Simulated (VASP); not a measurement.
## TiH: band structure with LDA

Crystal: TiH.

```xyz
4
Lattice="2.8875 -0.0812 0.0468 -1.5141 2.5800 -0.0573 0.0856 -0.0715 5.1537" Properties=species:S:1:pos:R:3 pbc="T T T"
Ti    0.0428   -0.0358    2.5768
Ti    0.0000    0.0000    0.0000
H    -0.0255    1.6750    1.2658
H     1.4845    0.7522    3.8774
```

The cell comes from a database or a generator and needn't be the stable form of this composition.

The cell isn't the ideal one: cell strained at random at fixed volume.

- Program: VASP 6.6.1
- Task: band structure
- Functional: LDA
- Potentials or basis: VASP PAW LDA potentials, release 64 (Ti_sv, H)
- Cutoff: 520 eV
- k mesh: 11 × 11 × 5
- Occupations: gaussian, width 0.01 eV
- Spin: no spin polarisation
- Further INCAR settings: ALGO = Fast; EDIFF = 1.00e-06; NBANDS = 21; ISYM = 0

```
Band gap along the path : none (metal or under the smearing width)
```

Levels at the corners of the path, in eV from the Fermi level:
```tsv
point	band 11	band 12	band 13	band 14	band 15	band 16
X	-3.21	-1.30	-1.23	0.34	1.93	2.90
Γ	-2.62	-1.68	-0.07	0.65	0.75	1.03
Y	-1.06	-1.06	0.33	0.33	1.03	1.05
L	-2.20	-2.17	0.47	0.52	1.47	1.51
Γ	-2.62	-1.68	-0.07	0.65	0.75	1.03
Z	-2.24	-2.16	0.38	0.45	1.58	1.61
N	-2.18	-2.15	0.66	0.69	1.17	1.19
Γ	-2.62	-1.68	-0.07	0.65	0.75	1.03
M	-3.23	-1.34	-1.22	0.44	1.96	2.74
R	-3.18	-1.29	-1.25	-0.02	1.92	2.97
Γ	-2.62	-1.68	-0.07	0.65	0.75	1.03
```

It took 7.2 min on 1 thread of Intel(R) Xeon(R) Platinum 8488C (Sapphire Rapids), with other jobs on the host, peak memory 0.16 GiB.

Caveat: the log is that of the step along the path at fixed density, whose energy, stress, charges and moments have no meaning.
